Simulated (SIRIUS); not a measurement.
The system is CaCl2 (Hydrophilite).

```
Ca Cl
1.0
     6.24000    0.00000    0.00000
     0.00000    6.43000    0.00000
     0.00000    0.00000    4.20000
Ca Cl
2 4
Direct
  0.50000 0.50000 0.50000
  0.00000 0.00000 0.00000
  0.22500 0.82500 0.50000
  0.77500 0.17500 0.50000
  0.72500 0.67500 0.00000
  0.27500 0.32500 0.00000
```

Base run:

```yaml
Program: SIRIUS 7.12.0
Functional: PBEsol
Potentials_or_basis: all-electron FP-LAPW
Cutoff: 158 eV
Basis: apw+lo standard
k_mesh: 5 × 4 × 6
Occupations: fermi-dirac, width 0.05 eV
Spin: no spin polarisation
```

Its results: band gap on the k mesh 5.29 eV, direct; largest force 0.196 eV/Å.

Question: The run is repeated on the same cell with these changes: functional from PBEsol to LDA. What comes out?

Answer: Band gap on the k mesh 5.11 eV, direct; largest force 0.216 eV/Å.

Wall time of the runs with 6 atoms in the input: LDA band structure, 11 min; PBEsol band structure, 12 min. They ran on one thread of AMD EPYC 7R43 (Zen 3). The times give a sense of scale, and aren't a controlled comparison. The hosts were shared with other jobs.
